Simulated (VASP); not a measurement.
# HgTe (P3_121) in VASP: single point with PBE+D3(BJ)

Aim: the single point of HgTe with PBE+D3(BJ).

All numbers are computed with VASP 6.6.1; they aren't measurements. Logs are shortened: lines on timing, memory, paths and dates and some standing lists are left out, and cuts for length are marked.

## 1. The cell of the first run

Symmetry: P3_121, No. 152, trigonal system. Conventional cell: a = 4.655 Å, b = 4.655 Å, c = 10.423 Å, α = 90.00°, β = 90.00°, γ = 120.00°. Around Hg (site symmetry 2) lie 2 Te at 2.72 Å. Te (site symmetry 2) has 2 Hg at 2.72 Å as nearest neighbours.

Measurements of this composition are mostly on another form, of space group No. 216.

## 2. Single point, PBE+D3(BJ) (the relaxed cell repeated 3 times, on the trajectory's mesh)

Input file INCAR:

```
PREC = Accurate
ENCUT = 520
EDIFF = 1E-7
ISMEAR = 0
SIGMA = 0.1
LREAL = Auto
LASPH = True
NELM = 100
ALGO = Fast
ISIF = 2
LWAVE = False
LCHARG = True
GGA = PE
IVDW = 12
LELF = True
LVHAR = True
NBANDS = 96
ISYM = 0
```

Input file KPOINTS:

```
Automatic mesh
0
Gamma
  2 2 1
  0.5 0.5 0
```

Input file POSCAR:

```
HgTe
1.0
    6.9831562524     -4.0317271421      0.0000000000
    0.0000000000      8.0634542842      0.0000000000
    0.0000000000      0.0000000000     10.4231886400
Hg Te
9 9
Direct
    0.1053805100      0.2107610200      0.0000000000
    0.7720471767      0.5440943533      0.0000000000
    0.4387138433      0.8774276867      0.0000000000
    0.7720471767      0.2279528233      0.6666666667
    0.4387138433      0.5612861567      0.6666666667
    0.1053805100      0.8946194900      0.6666666667
    0.4559056467      0.2279528233      0.3333333333
    0.1225723133      0.5612861567      0.3333333333
    0.7892389800      0.8946194900      0.3333333333
    0.1618569833      0.3237139667      0.5000000000
    0.8285236500      0.6570473000      0.5000000000
    0.4951903167      0.9903806333      0.5000000000
    0.8285236500      0.1714763500      0.1666666667
    0.4951903167      0.5048096833      0.1666666667
    0.1618569833      0.8381430167      0.1666666667
    0.3429527000      0.1714763500      0.8333333333
    0.0096193667      0.5048096833      0.8333333333
    0.6762860333      0.8381430167      0.8333333333
```

Potentials or basis: VASP PAW PBE potentials, release 64 (Hg, Te).

On the command line:

```bash
$ cat potpaw_PBE.64/Hg/POTCAR potpaw_PBE.64/Te/POTCAR > POTCAR
$ mpirun -np 1 vasp_std > vasp.out
```

OUTCAR:

```text
PREC = Accurate
   ENCUT = 520
   EDIFF = 1E-7
   ISMEAR = 0
   LREAL = Auto
   LASPH = True
   NELM = 100
   ISIF = 2
   GGA = PE
   IVDW = 12
   ISYM = 0
 IVDW          = 12

 ion  position               nearest neighbor table
   1  0.105  0.211  0.000-  16 2.72  13 2.72  17 3.33  14 3.33  15 3.69  18 3.69
   2  0.772  0.544  0.000-  17 2.72  14 2.72  15 3.33  18 3.33  13 3.69  16 3.69
   3  0.439  0.877  0.000-  18 2.72  15 2.72  16 3.33  13 3.33  17 3.69  14 3.69
   4  0.772  0.228  0.667-  17 2.72  12 2.72  18 3.33  10 3.33  16 3.69  11 3.69
   5  0.439  0.561  0.667-  18 2.72  10 2.72  16 3.33  11 3.33  17 3.69  12 3.69
   6  0.105  0.895  0.667-  16 2.72  11 2.72  17 3.33  12 3.33  18 3.69  10 3.69
[... 10 lines left out ...]
  17  0.010  0.505  0.833-   4 2.72   2 2.72   1 3.33   6 3.33   5 3.69   3 3.69
  18  0.676  0.838  0.833-   5 2.72   3 2.72   4 3.33   2 3.33   6 3.69   1 3.69

IMPORTANT INFORMATION: All symmetrisations will be switched off!
NOSYMM: (Re-)initialisation of all symmetry stuff for point group C_1.

----------------------------------------------------------------------------------------

                                     Primitive cell

  volume of cell :     586.9127

  direct lattice vectors                    reciprocal lattice vectors
     6.983156252 -4.031727142  0.000000000     0.143201722  0.000000000  0.000000000
     0.000000000  8.063454284  0.000000000     0.071600861  0.124016329  0.000000000
     0.000000000  0.000000000 10.423188640     0.000000000  0.000000000  0.095939931

  length of vectors
     8.063454284  8.063454284 10.423188640     0.143201722  0.143201722  0.095939931

  position of ions in fractional coordinates (direct lattice)
     0.105380510  0.210761020  0.000000000
     0.772047177  0.544094353  0.000000000
     0.438713843  0.877427687  0.000000000
     0.772047177  0.227952823  0.666666667
     0.438713843  0.561286157  0.666666667
     0.105380510  0.894619490  0.666666667
[... 10 lines left out ...]
     0.009619367  0.504809683  0.833333333
     0.676286033  0.838143017  0.833333333

  ion indices of the primitive-cell ions
   primitive index   ion index
                 1           1
                 2           2
                 3           3
                 4           4
                 5           5
                 6           6
[... 10 lines left out ...]
                17          17
                18          18

----------------------------------------------------------------------------------------

 KPOINTS: Automatic mesh

Automatic generation of k-mesh.
 Grid dimensions read from file:
 generate k-points for:    2    2    1

 Generating k-lattice:

  Cartesian coordinates                     Fractional coordinates (reciprocal lattice)
     0.071600861  0.000000000  0.000000000     0.500000000  0.000000000  0.000000000
     0.035800430  0.062008165  0.000000000     0.000000000  0.500000000  0.000000000
     0.000000000  0.000000000  0.095939931     0.000000000  0.000000000  1.000000000

  Length of vectors
     0.071600861  0.071600861  0.095939931

  Shift w.r.t. Gamma in fractional coordinates (k-lattice)
     0.500000000  0.500000000  0.000000000

 Subroutine IBZKPT returns following result:
 ===========================================

 Found      6 irreducible k-points:

 Following reciprocal coordinates:
            Coordinates               Weight
  0.250000  0.250000  0.000000      2.000000
 -0.250000  0.500000  0.000000      2.000000
  0.500000  0.250000  0.000000      2.000000
 -0.250000  0.250000  0.000000      2.000000
 -0.250000  0.000000  0.000000      2.000000
  0.000000 -0.250000  0.000000      2.000000
   k-points           NKPTS =      6   k-points in BZ     NKDIM =      6   number of bands    NBANDS=     96
   number of dos      NEDOS =    301   number of ions     NIONS =     18
   total plane-waves  NPLWV = 288000
   dimension x,y,z NGX =    60 NGY =   60 NGZ =   80
   dimension x,y,z NGXF=   120 NGYF=  120 NGZF=  160
   ions per type =               9   9
   NGX,Y,Z   is equivalent  to a cutoff of  12.37, 12.37, 12.76 a.u.
   NGXF,Y,Z  is equivalent  to a cutoff of  24.74, 24.74, 25.52 a.u.
 SYSTEM =  unknown system
   PREC   = accura    normal or accurate (medium, high low for compatibility)
   ISTART =      0    job   : 0-new  1-cont  2-samecut
   ICHARG =      2    charge: 1-file 2-atom 10-const
   ISPIN  =      1    spin polarized calculation?
   LNONCOLLINEAR =      F non collinear calculations
   LSORBIT =      F    spin-orbit coupling
   LASPH  =      T    aspherical Exc in radial PAW
   ENCUT  =  520.0 eV  38.22 Ry    6.18 a.u.  14.99 14.99 19.38*2*pi/ulx,y,z
   NELM   =    100;   NELMIN=  2; NELMDL= -5     # of ELM steps
   EDIFF  = 0.1E-06   stopping-criterion for ELM
   LREAL  =      T    real-space projection
   EDIFFG = 0.1E-05   stopping-criterion for IOM
   NSW    =      0    number of steps for IOM
   IBRION =     -1    ionic relax: 0-MD 1-quasi-New 2-CG
   NFREE  =      0    steps in history (QN), initial steepest desc. (CG)
   ISIF   =      2    stress and relaxation
   ISYM   =      0    0-nonsym 1-usesym 2-fastsym
   POTIM  = 0.5000    time-step for ionic-motion
   TEBEG  =    0.0;   TEEND  =   0.0 temperature during run
   PSTRESS=    0.0 pullay stress
   NELECT =     162.0000    total number of electrons
   NUPDOWN=      -1.0000    fix difference up-down
   EMIN   =  10.00;   EMAX   =-10.00  energy-range for DOS
   EFERMI =   0.00;   METHOD = LEGACY
   ISMEAR =     0;   SIGMA  =   0.10  broadening in eV -4-tet -1-fermi 0-gaus
   EFERMI_NEDOS =   21; number of points for ismear=-14 and -15
   IALGO  =     68    algorithm
   IMIX   =      4    mixing-type and parameters
     AMIX     =   0.40;   BMIX     =  1.00
     AMIX_MAG =   1.60;   BMIX_MAG =  1.00
  volume/ion in A,a.u.               =      32.61       220.04
  Fermi-wavevector in a.u.,A,eV,Ry     =   1.065914  2.014285 15.458556  1.136172
  Thomas-Fermi vector in A             =   2.201481
   LORBIT       =      0    0 simple, 1 ext, 2 COOP (PROOUT), +10 PAW based schemes
   GGA     = PE    functional components
   LHFCALC =     F    Hartree Fock is set to
   AEXX    =    0.0000 exact exchange contribution
   IVDW    =    12    specifies the selected vdW correction
   LEPSILON=     F    determine dielectric tensor
   LRPA    =     F    only Hartree local field effects (RPA)
 non-spin polarized calculation
 RMM-DIIS sequential band-by-band and
 Gauss-broadening in eV      SIGMA  =   0.10
  energy-cutoff  :      520.00
  volume of cell :      586.91
 maximum number of plane-waves:     15805
   NGX = 29   NGY = 29   NGZ = 39

 number of electron     162.0000011 magnetization

 Free energy of the ion-electron system (eV)
  ---------------------------------------------------
  ext. energy  EPLUGINS =         0.00000000
  ---------------------------------------------------
  free energy    TOTEN  =       -31.61824263 eV

  energy without entropy =      -31.61824263  energy(sigma->0) =      -31.61824263

 E-fermi :   3.5872     XC(G=0):  -9.1007

 val. band max:        3.1160133900   @ k =  -0.2500   0.0000   0.0000
 cond. band min:       4.1494385983   @ k =  -0.2500   0.0000   0.0000
 fundamental gap:      1.0334252083
 Fermi energy:         3.5872172829

 k-point     1 :       0.2500    0.2500    0.0000
  band No.  band energies     occupation
      1      -8.3571      2.00000
      2      -8.1078      2.00000
      3      -8.1078      2.00000
      4      -7.7488      2.00000
      5      -7.7449      2.00000
      6      -7.7449      2.00000
[... 85 lines left out ...]
     92       6.1073      0.00000
     93       6.1926      0.00000

 k-point     2 :      -0.2500    0.5000    0.0000
  band No.  band energies     occupation
      1      -8.3571      2.00000
      2      -8.1078      2.00000
      3      -8.1078      2.00000
      4      -7.7488      2.00000
      5      -7.7449      2.00000
      6      -7.7449      2.00000
[... 85 lines left out ...]
     92       6.1073      0.00000
     93       6.1926      0.00000

 k-point     3 :       0.5000    0.2500    0.0000
  band No.  band energies     occupation
      1      -8.3571      2.00000
      2      -8.1078      2.00000
      3      -8.1078      2.00000
      4      -7.7488      2.00000
      5      -7.7449      2.00000
      6      -7.7449      2.00000
[... 85 lines left out ...]
     92       6.1073      0.00000
     93       6.1926      0.00000

 k-point     4 :      -0.2500    0.2500    0.0000
  band No.  band energies     occupation
      1      -8.5270      2.00000
      2      -8.0147      2.00000
      3      -7.9530      2.00000
      4      -7.7623      2.00000
      5      -7.7416      2.00000
      6      -7.7387      2.00000
[... 85 lines left out ...]
     92       6.5810      0.00000
     93       6.6040      0.00000

 k-point     5 :      -0.2500    0.0000    0.0000
  band No.  band energies     occupation
      1      -8.5270      2.00000
      2      -8.0147      2.00000
      3      -7.9530      2.00000
      4      -7.7623      2.00000
      5      -7.7416      2.00000
      6      -7.7387      2.00000
[... 85 lines left out ...]
     92       6.5810      0.00000
     93       6.6040      0.00000

 k-point     6 :       0.0000   -0.2500    0.0000
  band No.  band energies     occupation
      1      -8.5270      2.00000
      2      -8.0147      2.00000
      3      -7.9530      2.00000
      4      -7.7623      2.00000
      5      -7.7416      2.00000
      6      -7.7387      2.00000
[... 85 lines left out ...]
     92       6.5810      0.00000
     93       6.6040      0.00000
 [bands above 93 left out]

------------------------ aborting loop because EDIFF is reached ----------------------------------------

 Edisp (eV)   -6.85705

 E8    (eV) :    -3.1423

  FORCE on cell =-STRESS in cart. coord.  units (eV):
  Direction    XX          YY          ZZ          XY          YZ          ZX
  --------------------------------------------------------------------------------------
  -------------------------------------------------------------------------------------
  Total      -3.10297    -3.10011    -2.53517     0.00243     0.00678    -0.01174
  in kB      -8.47060    -8.46279    -6.92060     0.00665     0.01851    -0.03206
  external pressure =       -7.95 kB  Pullay stress =        0.00 kB

 VOLUME and BASIS-vectors are now :
 -----------------------------------------------------------------------------
  energy-cutoff  :      520.00
  volume of cell :      586.91
      direct lattice vectors                 reciprocal lattice vectors
     6.983156252 -4.031727142  0.000000000     0.143201722  0.000000000  0.000000000
     0.000000000  8.063454284  0.000000000     0.071600861  0.124016329  0.000000000
     0.000000000  0.000000000 10.423188640     0.000000000  0.000000000  0.095939931

 POSITION                                       TOTAL-FORCE (eV/Angst)
 -----------------------------------------------------------------------------------
      0.73589      1.27460      0.00000         0.021791      0.037742      0.000000
      5.39133      1.27460      0.00000         0.021791      0.037743      0.000000
      3.06361      5.30632      0.00000         0.021790      0.037743     -0.000000
      5.39133     -1.27460      6.94879         0.019903     -0.035970      0.001207
      3.06361      2.75713      6.94879         0.019902     -0.035970      0.001208
      0.73589      6.78886      6.94879         0.019903     -0.035970      0.001207
[... 10 lines left out ...]
      0.06717      4.03173      8.68599         0.177699     -0.001132     -0.004785
      4.72261      4.03173      8.68599         0.177698     -0.001132     -0.004785
 -----------------------------------------------------------------------------------
    total drift:                                0.005784      0.010028     -0.000001

  FREE ENERGIE OF THE ION-ELECTRON SYSTEM (eV)
  ---------------------------------------------------
  free  energy   TOTEN  =       -38.4752926103 eV

  energy  without entropy=      -38.4752926103  energy(sigma->0) =      -38.47529261
```

Wall time 4.9 min (1 thread of Intel Xeon 6975P-C (Granite Rapids), shared host); peak memory 0.71 GiB.

What came out:

| Item | Value |
| --- | --- |
| Free energy | -38.4753 eV |
| Pressure | -0.8 GPa |
| Largest force | 0.178 eV/Å |
| Band gap on the k mesh | 1.03 eV |
| Dispersion energy per atom | -0.381 eV |

Forces in eV/Å, atoms in the order of the input:
```
Hg   0.022  0.038  0.000
Hg   0.022  0.038  0.000
Hg   0.022  0.038  0.000
Hg   0.020 -0.036  0.001
Hg   0.020 -0.036  0.001
Hg   0.020 -0.036  0.001
Hg  -0.041 -0.001 -0.001
Hg  -0.041 -0.001 -0.001
Hg  -0.041 -0.001 -0.001
Te  -0.088 -0.153  0.000
Te  -0.088 -0.153  0.000
Te  -0.088 -0.153  0.000
Te  -0.090  0.153  0.005
Te  -0.090  0.153  0.005
Te  -0.090  0.153  0.005
Te   0.178 -0.001 -0.005
Te   0.178 -0.001 -0.005
Te   0.178 -0.001 -0.005
```

Caveat: the k mesh is coarse (spacing up to 0.60 Å⁻¹), so the values aren't converged; spin-orbit coupling is left out, which moves the levels of the heavy elements. A k mesh can miss the band edges.
